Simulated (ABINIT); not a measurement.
# TiTeSe (P3m1) in ABINIT: a series of runs

Aim: see how the results for TiTeSe move with the level of theory and the settings. Levels: PBEsol, LDA. Tasks: single point.

Everything below comes from runs of ABINIT 10.8.3 (patched build). Logs are shortened: lines on timing, memory, paths and dates and some standing lists are left out, and cuts for length are marked. The log counts tension as positive stress, the text compression.

### 1 The crystal as given

The structure is trigonal, space group P3m1 (No. 156). Conventional cell: a = 3.685 Å, b = 3.685 Å, c = 6.635 Å, α = 90.00°, β = 90.00°, γ = 120.00°. Te (site symmetry 3m) is surrounded by 3 Ti at 2.79 Å. Se (site symmetry 3m) has 3 Ti at 2.54 Å as nearest neighbours. Ti (site symmetry 3m) is surrounded by 3 Se at 2.54 Å and 3 Te at 2.79 Å.

The cell comes from a database or a generator and needn't be the stable form of this composition.

### 2 Single point, PBEsol

run.abi reads:

```
pp_dirpath "./"
pseudos "Te.upf, Se.upf, Ti.upf"

acell 3*1.0
rprim
     6.9638824871     0.0000000000     0.0000000000
    -3.4819412436     6.0308991428     0.0000000000
     0.0000000000     0.0000000000    12.5378615485
ntypat 3
znucl 52 34 22
natom 3
typat 1 2 3
xred
     0.6666666667     0.3333333333     0.2516679400
     0.3333333333     0.6666666667     0.7696176800
     0.0000000000     0.0000000000     0.9787153900

ecut 1061.244064 eV

kptopt 1
ngkpt 6 6 3
nshiftk 1
shiftk 0.0 0.0 0.0

ixc -116133

nband 27
occopt 3
tsmear 0.00183747

nstep 100
tolvrs 1.0e-10

iomode 3
prtwf 0
prtden 0
prteig 0
prtebands 0
prtvol 2
```

Potentials or basis: PseudoDojo NC SR PBEsol v0.4.1 standard.

The run is started by

```bash
> mpirun --bind-to none -np 4 abinit run.abi > log 2>&1
```

run.abo:

```text
.Version 10.8.3 of ABINIT
 Symmetries : space group P3 m 1 (#156); Bravais hP (primitive hexag.)
================================================================================
 Values of the parameters that define the memory need of the present run
     intxc =       0    ionmov =       0      iscf =       7    lmnmax =       6
     lnmax =       6     mgfft =      72  mpssoang =       3    mqgrid =    3525
     natom =       3  nloc_mem =       1    nspden =       1   nspinor =       1
    nsppol =       1      nsym =       6    n1xccc =    2501    ntypat =       3
    occopt =       3   xclevel =       2
       mpw =        6145          nfft =      115200          nkpt =          17
================================================================================
================================================================================

--------------------------------------------------------------------------------
------------- Echo of variables that govern the present computation ------------
--------------------------------------------------------------------------------
 -outvars: echo values of preprocessed input variables --------
            acell      1.0000000000E+00  1.0000000000E+00  1.0000000000E+00 Bohr
              amu      1.27600000E+02  7.89600000E+01  4.78800000E+01
             ecut      3.90000000E+01 Hartree
              ixc     -116133
         kptrlatt        6    0    0      0    6    0      0    0    3
          kptrlen      3.76135846E+01
            natom           3
            nband          27
            ngfft          40      40      72
             nkpt          17
            nstep         100
             nsym           6
           ntypat           3
           occopt           3
           prtden           0
        prtebands           0
           prteig           0
           prtvol           2
            prtwf           0
            rprim      6.9638824871E+00  0.0000000000E+00  0.0000000000E+00
                      -3.4819412436E+00  6.0308991428E+00  0.0000000000E+00
                       0.0000000000E+00  0.0000000000E+00  1.2537861549E+01
          spgroup         156
           tolvrs      1.00000000E-10
           tsmear      1.83747000E-03 Hartree
            typat      1  2  3
           xangst      1.8425639547E+00  1.0638047950E+00  1.6697540160E+00
                       1.6661680678E-10  2.1276095902E+00  5.1062213645E+00
                       1.8425593338E-10 -1.0638060642E-10  6.4935325214E+00
            xcart      3.4819412439E+00  2.0102997141E+00  3.1553777879E+00
                       3.1486013279E-10  4.0205994283E+00  9.6493599171E+00
                       3.4819325116E-10 -2.0103021125E-10  1.2270998055E+01
             xred      6.6666666670E-01  3.3333333330E-01  2.5166794000E-01
                       3.3333333337E-01  6.6666666663E-01  7.6961768000E-01
                       3.3333188062E-11 -3.3333373099E-11  9.7871539000E-01
            znucl       52.00000   34.00000   22.00000

================================================================================

 chkinp: Checking input parameters for consistency.

================================================================================
== DATASET  1 ==================================================================

--- !DatasetInfo
iteration_state: {dtset: 1, }
dimensions: {natom: 3, nkpt: 17, mband: 27, nsppol: 1, nspinor: 1, nspden: 1, mpw: 6145, }
cutoff_energies: {ecut:  39.0, pawecutdg:  -1.0, }
electrons: {nelect:   4.40000000E+01, charge:   0.00000000E+00, occopt:   3.00000000E+00, tsmear:   1.83747000E-03, }
meta: {optdriver: 0, ionmov: 0, optcell: 0, iscf: 7, paral_kgb: 0, }
...

 Real(R)+Recip(G) space primitive vectors, cartesian coordinates (Bohr,Bohr^-1):
 R(1)=  6.9638825  0.0000000  0.0000000  G(1)=  0.1435981  0.0829064  0.0000000
 R(2)= -3.4819412  6.0308991  0.0000000  G(2)=  0.0000000  0.1658128  0.0000000
 R(3)=  0.0000000  0.0000000 12.5378615  G(3)=  0.0000000  0.0000000  0.0797584
 Unit cell volume ucvol=  5.2657104E+02 bohr^3
 Angles (23,13,12)=  9.00000000E+01  9.00000000E+01  1.20000000E+02 degrees

 getcut: wavevector=  0.0000  0.0000  0.0000  ngfft=  40  40  72
         ecut(hartree)=     39.000   => boxcut(ratio)=   2.04273

--- Pseudopotential description ------------------------------------------------
- pspini: atom type   1  psp file is ./Te.upf
12 -116133 2 -1 1294                          pspcod,pspxc,lmax,lloc,mmax
     nproj     2     2     2

- pspini: atom type   2  psp file is ./Se.upf
12 -116133 2 -1 1198                          pspcod,pspxc,lmax,lloc,mmax
     nproj     2     2     2

- pspini: atom type   3  psp file is ./Ti.upf
12 -116133 2 -1 1586                          pspcod,pspxc,lmax,lloc,mmax
     nproj     2     2     2

   3.55408308E+03                                ecore*ucvol(ha*bohr**3)
[... 76 lines left out ...]
  3.68E-16 1.18E-17 1.18E-17 1.60E-17 1.60E-17 2.77E-17 7.60E-19 7.59E-19
  7.88E-19 7.88E-19 1.75E-18 1.46E-16 1.47E-16 5.50E-16 9.11E-17 5.81E-17
  9.54E-17 8.28E-17 8.03E-17 2.01E-16 2.99E-15 2.83E-14 1.43E-13 1.59E-16
  1.87E-16 1.43E-12 3.24E-07
   0.1667  0.0000  0.0000    1  2.17357E-10 kpt; spin; max resid(k); each band:
  3.69E-16 8.71E-18 1.17E-17 1.18E-17 1.48E-17 2.80E-17 9.63E-19 7.43E-19
  1.10E-18 9.20E-19 1.94E-18 1.44E-16 1.53E-16 5.55E-16 8.30E-17 4.82E-17
  1.06E-16 1.04E-16 7.58E-17 1.65E-16 1.49E-16 2.05E-16 7.09E-15 5.55E-15
  9.83E-15 1.22E-11 2.17E-10
   0.3333  0.0000  0.0000    1  4.57013E-09 kpt; spin; max resid(k); each band:
  3.69E-16 7.12E-18 1.14E-17 9.49E-18 1.29E-17 2.68E-17 1.41E-18 7.34E-19
  1.72E-18 1.22E-18 2.14E-18 1.53E-16 1.65E-16 5.68E-16 5.22E-17 2.84E-17
  1.24E-16 1.05E-16 1.42E-16 6.04E-17 1.15E-16 1.51E-16 1.64E-14 1.34E-13
  3.52E-13 4.51E-10 4.57E-09
   0.5000  0.0000  0.0000    1  2.23712E-09 kpt; spin; max resid(k); each band:
  3.70E-16 6.81E-18 1.14E-17 8.94E-18 1.19E-17 2.40E-17 1.64E-18 7.43E-19
[... 53 lines left out ...]
   0.3333  0.1667  0.3333    1  3.55504E-10 kpt; spin; max resid(k); each band:
  3.69E-16 9.50E-18 7.35E-18 9.13E-18 1.03E-17 2.68E-17 1.55E-18 8.10E-19
  1.85E-18 1.55E-18 2.23E-18 1.60E-16 1.62E-16 5.78E-16 3.51E-17 1.97E-17
  1.31E-16 1.22E-16 1.08E-16 1.32E-16 1.21E-16 1.16E-16 3.28E-14 7.99E-12
  1.76E-12 1.06E-11 3.56E-10
   0.5000  0.1667  0.3333    1  5.20593E-08 kpt; spin; max resid(k); each band:
  3.69E-16 9.52E-18 7.29E-18 9.08E-18 1.02E-17 2.71E-17 1.55E-18 8.10E-19
  1.85E-18 1.55E-18 2.23E-18 1.67E-16 1.59E-16 5.78E-16 3.42E-17 1.92E-17
  1.36E-16 1.11E-16 6.95E-17 1.33E-16 1.24E-16 1.34E-16 5.03E-13 3.59E-12
  1.35E-11 3.97E-10 5.21E-08
   0.3333  0.3333  0.3333    1  1.31704E-10 kpt; spin; max resid(k); each band:
  3.70E-16 9.69E-18 6.69E-18 8.71E-18 9.16E-18 2.75E-17 1.93E-18 5.20E-19
  1.61E-18 1.96E-18 2.23E-18 1.61E-16 1.60E-16 5.78E-16 3.14E-17 2.06E-17
  5.93E-17 1.79E-16 8.02E-17 1.67E-16 8.48E-17 1.40E-16 6.47E-14 3.17E-14
  2.65E-13 1.00E-11 1.32E-10
 reduced coordinates (array xred) for    3 atoms
       0.666666666700      0.333333333300      0.251667940000
       0.333333333367      0.666666666633      0.769617680000
       0.000000000033     -0.000000000033      0.978715390000
 rms dE/dt=  1.2817E-02; max dE/dt=  2.7507E-02; dE/dt below (all hartree)
    1       0.000000000000      0.000000000000     -0.000583346301
    2       0.000000000000      0.000000000000     -0.026863105895
    3       0.000000000000      0.000000000000      0.027506794438

 cartesian coordinates (angstrom) at end:
    1      1.84256395471533     1.06380479504665     1.66975401602199
    2      0.00000000016662     2.12760959019969     5.10622136447547
    3      0.00000000018426    -0.00000000010638     6.49353252144485

 cartesian forces (hartree/bohr) at end:
    1     -0.00000000000000    -0.00000000000000     0.00004813104525
    2     -0.00000000000000    -0.00000000000000     0.00214416309126
    3     -0.00000000000000    -0.00000000000000    -0.00219229413651
 frms,max,avg= 1.0223016E-03 2.1922941E-03   0.000E+00  0.000E+00 -1.604E-06 h/b

 cartesian forces (eV/Angstrom) at end:
    1     -0.00000000000000    -0.00000000000000     0.00247499785808
    2     -0.00000000000000    -0.00000000000000     0.11025729923374
    3     -0.00000000000000    -0.00000000000000    -0.11273229709182
 frms,max,avg= 5.2568863E-02 1.1273230E-01   0.000E+00  0.000E+00 -8.249E-05 e/A
 length scales=  1.000000000000  1.000000000000  1.000000000000 bohr
              =  0.529177210544  0.529177210544  0.529177210544 angstroms
 Fermi (or HOMO) energy (hartree) =   0.18385   Average Vxc (hartree)=  -0.37440
 Eigenvalues (hartree) for nkpt=  17  k points:
 kpt#   1, nband= 27, wtk=  0.00926, kpt=  0.0000  0.0000  0.0000 (reduced coord)
  -1.92524   -1.56310   -1.56310   -1.56270   -1.56270   -1.56263   -1.15335   -1.15335
  -1.15158   -1.15158   -1.15090   -1.05591   -1.05591   -1.05525   -0.31091   -0.23956
   0.00054    0.09746    0.09746    0.16607    0.19652    0.19652    0.21438    0.21707
   0.21707    0.30666    0.30666
      occupation numbers for kpt#   1
   2.00000    2.00000    2.00000    2.00000    2.00000    2.00000    2.00000    2.00000
   2.00000    2.00000    2.00000    2.00000    2.00000    2.00000    2.00000    2.00000
   2.00000    2.00000    2.00000    1.99987    0.00203    0.00203    0.00000    0.00000
   0.00000    0.00000    0.00000
 kpt#   2, nband= 27, wtk=  0.05556, kpt=  0.1667  0.0000  0.0000 (reduced coord)
  -1.92521   -1.56309   -1.56309   -1.56270   -1.56270   -1.56263   -1.15335   -1.15323
  -1.15163   -1.15160   -1.15084   -1.05647   -1.05603   -1.05509   -0.30321   -0.23196
   0.01364    0.07386    0.09870    0.13655    0.16809    0.17263    0.20087    0.22665
   0.23123    0.28155    0.30012
      occupation numbers for kpt#   2
   2.00000    2.00000    2.00000    2.00000    2.00000    2.00000    2.00000    2.00000
[... 138 lines left out ...]
      occupation numbers for kpt#  16
   2.00000    2.00000    2.00000    2.00000    2.00000    2.00000    2.00000    2.00000
   2.00000    2.00000    2.00000    2.00000    2.00000    2.00000    2.00000    2.00000
   2.00000    2.00000    2.00000    2.00000    2.00000    2.00000    0.00001    0.00000
   0.00000    0.00000    0.00000
 kpt#  17, nband= 27, wtk=  0.03704, kpt=  0.3333  0.3333  0.3333 (reduced coord)
  -1.92508   -1.56308   -1.56306   -1.56270   -1.56269   -1.56261   -1.15314   -1.15305
  -1.15176   -1.15170   -1.15066   -1.05747   -1.05741   -1.05451   -0.27414   -0.18968
   0.03274    0.03727    0.03887    0.07807    0.10588    0.11192    0.21625    0.22325
   0.22598    0.27320    0.29959
      occupation numbers for kpt#  17
   2.00000    2.00000    2.00000    2.00000    2.00000    2.00000    2.00000    2.00000
   2.00000    2.00000    2.00000    2.00000    2.00000    2.00000    2.00000    2.00000
   2.00000    2.00000    2.00000    2.00000    2.00000    2.00000    0.00000    0.00000
   0.00000    0.00000    0.00000
 Total charge density [el/Bohr^3]
)     Maximum=    2.4444E+00  at reduced coord.    0.4000    0.7500    0.7361
)Next maximum=    2.4444E+00  at reduced coord.    0.2500    0.6000    0.7361
)     Minimum=    1.5714E-03  at reduced coord.    0.0000    0.0000    0.5278
)Next minimum=    1.5801E-03  at reduced coord.    0.0000    0.0000    0.5139
   Integrated=    4.4000E+01

--- !EnergyTerms
iteration_state     : {dtset: 1, }
comment             : Components of total free energy in Hartree
kinetic             :  1.58559815613549E+02
hartree             :  8.52627969000069E+01
xc                  : -5.69853256172256E+01
Ewald energy        : -1.54017727915552E+02
psp_core            :  6.74948453744151E+00
local_psp           : -2.43139325336343E+02
non_local_psp       : -8.16196362416759E+01
internal            : -2.85189918059799E+02
'-kT*entropy'       : -3.80498027647862E-04
total_energy        : -2.85190298557827E+02
total_energy_eV     : -7.76042336766366E+03
band_energy         : -3.72893950022858E+01
...

 Cartesian components of stress tensor (hartree/bohr^3)
  sigma(1 1)=  1.14722897E-04  sigma(3 2)=  0.00000000E+00
  sigma(2 2)=  1.14722897E-04  sigma(3 1)=  0.00000000E+00
  sigma(3 3)=  5.50199163E-05  sigma(2 1)=  1.07218440E-13

-Cartesian components of stress tensor (GPa)         [Pressure= -2.7898E+00 GPa]
- sigma(1 1)=  3.37526417E+00  sigma(3 2)=  0.00000000E+00
- sigma(2 2)=  3.37526417E+00  sigma(3 1)=  0.00000000E+00
- sigma(3 3)=  1.61874182E+00  sigma(2 1)=  3.15447542E-09

== END DATASET(S) ==============================================================
================================================================================

 -outvars: echo values of variables after computation  --------
            acell      1.0000000000E+00  1.0000000000E+00  1.0000000000E+00 Bohr
           etotal     -2.8519029856E+02
            fcart     -0.0000000000E+00 -0.0000000000E+00  4.8131045247E-05
                      -0.0000000000E+00 -0.0000000000E+00  2.1441630913E-03
                      -0.0000000000E+00 -0.0000000000E+00 -2.1922941365E-03
            rprim      6.9638824871E+00  0.0000000000E+00  0.0000000000E+00
                      -3.4819412436E+00  6.0308991428E+00  0.0000000000E+00
                       0.0000000000E+00  0.0000000000E+00  1.2537861549E+01
           strten      1.1472289726E-04  1.1472289725E-04  5.5019916275E-05
                       0.0000000000E+00  0.0000000000E+00  1.0721844009E-13
           xangst      1.8425639547E+00  1.0638047950E+00  1.6697540160E+00
                       1.6661680678E-10  2.1276095902E+00  5.1062213645E+00
                       1.8425593338E-10 -1.0638060642E-10  6.4935325214E+00
             xred      6.6666666670E-01  3.3333333330E-01  2.5166794000E-01
                       3.3333333337E-01  6.6666666663E-01  7.6961768000E-01
                       3.3333188062E-11 -3.3333373099E-11  9.7871539000E-01
 Calculation completed.
```

Run time: 50 s. Hardware: 4 MPI ranks of Arm Neoverse V1, shared host; peak memory 0.4 GiB.

What came out:

| Item | Value |
| --- | --- |
| Free energy | -7760.4234 eV |
| Pressure | -2.8 GPa |
| Largest force | 0.113 eV/Å |
| Band gap on the k mesh | none (metal or under the smearing width) |
| Valence electrons inside the program's atomic spheres | Te 11.95; Se 13.25; Ti 9.44 |

Forces in eV/Å, atoms in the order of the input:
```
Te   0.000  0.000  0.002
Se   0.000  0.000  0.110
Ti   0.000  0.000 -0.113
```

Caveat: this functional lacks dispersion, which binds the layers, so the pressure and a relaxed spacing across them are unreliable.

### 3 Single point, LDA

run.abi reads:

```
# Pseudopotentials
pp_dirpath "./"
pseudos "Te.upf, Se.upf, Ti.upf"

# Structure
acell 3*1.0 Angstrom
rprim
     3.6851279116     0.0000000000     0.0000000000
    -1.8425639558     3.1914143876     0.0000000000
     0.0000000000     0.0000000000     6.6347506049
ntypat 3
znucl 52 34 22
natom 3
typat 1 2 3
xred
     0.6666666667     0.3333333333     0.2516679400
     0.3333333333     0.6666666667     0.7696176800
     0.0000000000     0.0000000000     0.9787153900

# Plane-wave basis
ecut 1088.455450 eV

# k points
kptopt 1
ngkpt 6 6 3
nshiftk 1
shiftk 0.0 0.0 0.0

# Exchange and correlation
ixc 7

# Bands and occupations
nband 27
occopt 3
tsmear 0.05 eV

# SCF cycle
nstep 100
tolvrs 1.0e-10

# Output
iomode 3
prtwf 0
prtden 0
prteig 0
prtebands 0
```

Potentials or basis: PseudoDojo NC SR LDA v0.4.1 standard.

The run is started by

```bash
> abinit run.abi > log 2>&1
```

Wall time 3.1 min (1 thread of Intel Xeon Platinum 8488C (Sapphire Rapids), shared host); peak memory 0.12 GiB.

The run converged. Its results:

| Item | Value |
| --- | --- |
| Free energy | -7762.2830 eV |
| Pressure | -4.6 GPa |
| Largest force | 0.322 eV/Å |
| Band gap on the k mesh | none (metal or under the smearing width) |
| Valence electrons inside the program's atomic spheres | Te 11.97; Se 13.26; Ti 9.46 |

Forces in eV/Å, atoms in the order of the input:
```
Te   0.000  0.000 -0.172
Se   0.000  0.000  0.322
Ti   0.000  0.000 -0.150
```

Stress tensor (GPa, compression positive):
```
-5.16  0.00  0.00
 0.00 -5.16  0.00
 0.00  0.00 -3.60
```

Levels at points of the mesh, in eV from the Fermi level:
```csv
k point,band 19,band 20,band 21,band 22,band 23,band 24,band 25,band 26
"(0.00, 0.00, 0.00)",-2.33,-0.47,0.33,0.33,0.82,0.91,0.91,3.34
"(0.50, 0.00, 0.00)",-2.74,-2.38,-2.18,-0.92,0.09,1.11,1.39,2.76
```

The run has no spin-orbit coupling, so splittings on Te are missing.

### 4 Single point, PBEsol

run.abi reads:

```
# Pseudopotentials
pp_dirpath "./"
pseudos "Te.upf, Se.upf, Ti.upf"

# Structure
acell 3*1.0
rprim
     6.9638824871     0.0000000000     0.0000000000
    -3.4819412436     6.0308991428     0.0000000000
     0.0000000000     0.0000000000    12.5378615485
ntypat 3
znucl 52 34 22
natom 3
typat 1 2 3
xred
     0.6666666667     0.3333333333     0.2516679400
     0.3333333333     0.6666666667     0.7696176800
     0.0000000000     0.0000000000     0.9787153900

# Plane-wave basis
ecut 1414.992085 eV

# k points
kptopt 1
ngkpt 6 6 3
nshiftk 1
shiftk 0.0 0.0 0.0

# Exchange and correlation
ixc -116133

# Bands and occupations
nband 36
occopt 3
tsmear 0.05 eV

# SCF cycle
nstep 100
tolvrs 1.0e-10

# Output
iomode 3
prtwf 0
prtden 0
prteig 0
prtebands 0
enunit 2
```

Potentials or basis: PseudoDojo NC SR PBEsol v0.4 stringent.

The run is started by

```bash
> abinit run.abi > log 2>&1
```

Run time: 5.6 min. Hardware: 1 thread of Arm Neoverse V1, shared host; peak memory 0.2 GiB.

It converged, with:

* Free energy: -18460.6452 eV
* Pressure: -2.6 GPa
* Largest force: 0.108 eV/Å
* Band gap on the k mesh: none (metal or under the smearing width)
* Valence electrons inside the program's atomic spheres: Te 19.94; Se 21.26; Ti 9.45

Forces in eV/Å, atoms in the order of the input:
```
Te   0.000  0.000 -0.004
Se   0.000  0.000  0.108
Ti   0.000  0.000 -0.104
```

Stress tensor (GPa, compression positive):
```
-3.23  0.00  0.00
 0.00 -3.23  0.00
 0.00  0.00 -1.44
```

Levels at points of the mesh, in eV from the Fermi level:
| k point | band 27 | band 28 | band 29 | band 30 | band 31 | band 32 | band 33 | band 34 |
| --- | --- | --- | --- | --- | --- | --- | --- | --- |
| (0.00, 0.00, 0.00) | -2.35 | -0.49 | 0.35 | 0.35 | 0.83 | 0.91 | 0.91 | 3.35 |
| (0.50, 0.00, 0.00) | -2.77 | -2.40 | -2.22 | -0.94 | 0.09 | 1.14 | 1.42 | 2.76 |

Caveat: this functional lacks dispersion, which binds the layers, so the pressure and a relaxed spacing across them are unreliable.

### 5 Summary

| level | potentials or basis | cutoff (eV) | gap on the mesh (eV) | pressure (GPa) | largest force (eV/Å) |
| --- | --- | --- | --- | --- | --- |
| PBEsol | PseudoDojo NC SR PBEsol v0.4.1 standard | 1061 | none | -2.8 | 0.11 |
| LDA | PseudoDojo NC SR LDA v0.4.1 standard | 1088 | none | -4.6 | 0.32 |
| PBEsol | PseudoDojo NC SR PBEsol v0.4 stringent | 1415 | none | -2.6 | 0.11 |

Alike in all rows: task single point; no spin polarisation; cell as given; k mesh 6 × 6 × 3; smearing fermi-dirac 0.05 eV.

Caveats: this functional lacks dispersion, which binds the layers, so the pressure and a relaxed spacing across them are unreliable (some runs).

Absolute energies hang on the potentials; compare differences alone.
